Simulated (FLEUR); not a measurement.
# Ta2C (P-3m1) in FLEUR: notebook, part 2 of 2

FLEUR MaX-R8.1 (later development tree). The steps go on from the part before.

**5. Equation of state, r2SCAN, 13.77 Å³/atom**

Changes to inp.xml since step 4:

```diff
@@ -27,3 +27,3 @@
       <xi:include xmlns:xi="http://www.w3.org/2001/XInclude" href="sym.xml"> </xi:include>
-      <bulkLattice scale="0.9864848297">
+      <bulkLattice scale="1.0000000000">
          <bravaisMatrix>
```

Command:

```sh
$ inpgen -f crystal.txt -profile fastHighL
$ # inp.xml edited to the form shown
$ fleur_MPI
```

It took 6.9 min on 1 thread of Arm Neoverse N1, shared host; peak memory 0.11 GiB.

Results (log left out):

```yaml
Free_energy: -851387.4519 eV
Band_gap_on_the_k_mesh: none (metal or under the smearing width)
Valence_electrons_inside_the_program's_atomic_spheres: Ta 24.15; C 2.23 (radii Ta 2.29, C 1.42 bohr)
```

Caveat: the meta-GGA is that of a development version, with a GGA for the radial functions and cores and without core tails.

**6. Equation of state, r2SCAN, 14.33 Å³/atom (volume scaled by 1.04)**

Changes to inp.xml since step 5:

```diff
@@ -27,3 +27,3 @@
       <xi:include xmlns:xi="http://www.w3.org/2001/XInclude" href="sym.xml"> </xi:include>
-      <bulkLattice scale="1.0000000000">
+      <bulkLattice scale="1.0131594038">
          <bravaisMatrix>
```

Potentials or basis: all-electron, FLAPW.

Command:

```sh
$ inpgen -f crystal.txt -profile fastHighL
$ # inp.xml edited to the form shown
$ fleur_MPI
```

It took 7.4 min on 1 thread of Arm Neoverse N1, shared host; peak memory 0.11 GiB.

Results (log left out):

- Free energy: -851387.4069 eV
- Band gap on the k mesh: none (metal or under the smearing width)
- Valence electrons inside the program's atomic spheres: Ta 24.09; C 2.20 (radii Ta 2.29, C 1.42 bohr)

Caveat: the meta-GGA is that of a development version, with a GGA for the radial functions and cores and without core tails.

**7. Equation of state, r2SCAN, 14.60 Å³/atom (volume scaled by 1.06)**

Changes to inp.xml since step 6:

```diff
@@ -27,3 +27,3 @@
       <xi:include xmlns:xi="http://www.w3.org/2001/XInclude" href="sym.xml"> </xi:include>
-      <bulkLattice scale="1.0131594038">
+      <bulkLattice scale="1.0196128224">
          <bravaisMatrix>
```

Command:

```sh
$ inpgen -f crystal.txt -profile fastHighL
$ # inp.xml edited to the form shown
$ fleur_MPI
```

Run time: 7.7 min. Hardware: 1 thread of Arm Neoverse N1, shared host; peak memory 0.11 GiB.

It converged, with:

```
Free energy                                           : -851387.3465 eV
Band gap on the k mesh                                : none (metal or under the smearing width)
Valence electrons inside the program's atomic spheres : Ta 24.06; C 2.18 (radii Ta 2.29, C 1.42 bohr)
```

Caveat: the meta-GGA is that of a development version, with a GGA for the radial functions and cores and without core tails.

**8. Equation of state, r2SCAN**

No new run: the results of the series are fitted here.

Results:

| Quantity | Value |
| --- | --- |
| Equilibrium volume | 13.83 Å³/atom |
| Bulk modulus at fixed shape and positions | 285 GPa |

Energy against volume, from the lowest point:
| volume (Å³/atom) | energy (meV/atom) |
| --- | --- |
| 12.948 | 55.10 |
| 13.223 | 24.95 |
| 13.774 | 0.00 |
| 14.325 | 15.01 |
| 14.601 | 35.12 |

Caveat: the meta-GGA is that of a development version, with a GGA for the radial functions and cores and without core tails; the cell was scaled at fixed shape and fractional positions, which overstates the stiffness of a crystal with free parameters, most of all of layers and chains.
